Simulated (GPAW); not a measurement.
A calculation with GPAW 26.7.0 of LuN (ASE script, Cartesian positions):

The input run.py:

```python
from ase.dft.bandgap import bandgap
from ase.io import read, write
from ase.units import GPa
from gpaw import GPAW, PW

atoms = read('LuN.xyz')

calc = GPAW(mode=PW(600),
            xc='PBE',
            kpts={'size': (8, 8, 8), 'gamma': True},
            occupations={'name': 'fermi-dirac', 'width': 0.05},
            nbands=29,
            maxiter=120,
            txt='gpaw.txt')
atoms.calc = calc
energy = atoms.get_potential_energy()
forces = atoms.get_forces()
stress = atoms.get_stress()
calc.write('gs.gpw')
write('result.traj', atoms)
print(f'Energy: {energy:.6f} eV')
print('Forces (eV/A):')
print(forces.round(4))
print('Stress (GPa):', (stress / GPa).round(3))
print('Fermi level:', round(calc.get_fermi_level(), 4), 'eV')
print(f'Gap: {bandgap(calc)[0]:.4f} eV, direct: {bandgap(calc, direct=True)[0]:.4f} eV')
```

The input LuN.xyz:

```xyz
2
Lattice="0.0000000000 2.3830000000 2.3830000000 2.3830000000 0.0000000000 2.3830000000 2.3830000000 2.3830000000 0.0000000000" Properties=species:S:1:pos:R:3 pbc="T T T"
Lu     0.0000000000      0.0000000000      0.0000000000
N      2.3830000000      2.3830000000      2.3830000000
```

Potentials or basis: GPAW PAW data sets (gpaw-data 1.2.1), pw.

Launch:

```console
$ OMP_NUM_THREADS=1 python run.py
```

Write the same calculation in another form: ASE script, structure from a POSCAR.

As run:

The input run.py:

```python
from ase.dft.bandgap import bandgap
from ase.io import read, write
from ase.units import GPa
from gpaw import GPAW, PW

atoms = read('POSCAR')

calc = GPAW(mode=PW(600),
            xc='PBE',
            kpts={'size': (8, 8, 8), 'gamma': True},
            occupations={'name': 'fermi-dirac', 'width': 0.05},
            nbands=29,
            maxiter=120,
            txt='gpaw.txt')
atoms.calc = calc
energy = atoms.get_potential_energy()
forces = atoms.get_forces()
stress = atoms.get_stress()
calc.write('gs.gpw')
write('result.traj', atoms)
print(f'Energy: {energy:.6f} eV')
print('Forces (eV/A):')
print(forces.round(4))
print('Stress (GPa):', (stress / GPa).round(3))
print('Fermi level:', round(calc.get_fermi_level(), 4), 'eV')
print(f'Gap: {bandgap(calc)[0]:.4f} eV, direct: {bandgap(calc, direct=True)[0]:.4f} eV')
```

The input POSCAR:

```
LuN
1.0
    0.0000000000      2.3830000000      2.3830000000
    2.3830000000      0.0000000000      2.3830000000
    2.3830000000      2.3830000000      0.0000000000
Lu N
1 1
Direct
    0.0000000000      0.0000000000      0.0000000000
    0.5000000000      0.5000000000      0.5000000000
```

Potentials or basis: GPAW PAW data sets (gpaw-data 1.2.1), pw.

Run with:

```sh
$ OMP_NUM_THREADS=1 python run.py
```

Both were run:

|  | ASE script, Cartesian positions | ASE script, structure from a POSCAR |
| --- | --- | --- |
| Pressure | -5.3 GPa | -5.3 GPa |
| Band gap on the k mesh | none (metal or under the smearing width) | none (metal or under the smearing width) |

Keys that steer only the numerical path or the files written may differ.

Caveat: the cutoff is short for stress and forces, so pressures can be off by a GPa or more; one-centre terms of the f shell are cut off.

Time and hardware: two timed runs behind this (PBE single point; inputs of 2 atoms) took 13 s of wall time each, on one thread of Arm Neoverse V2. The hosts were shared with other jobs, which can slow a run.
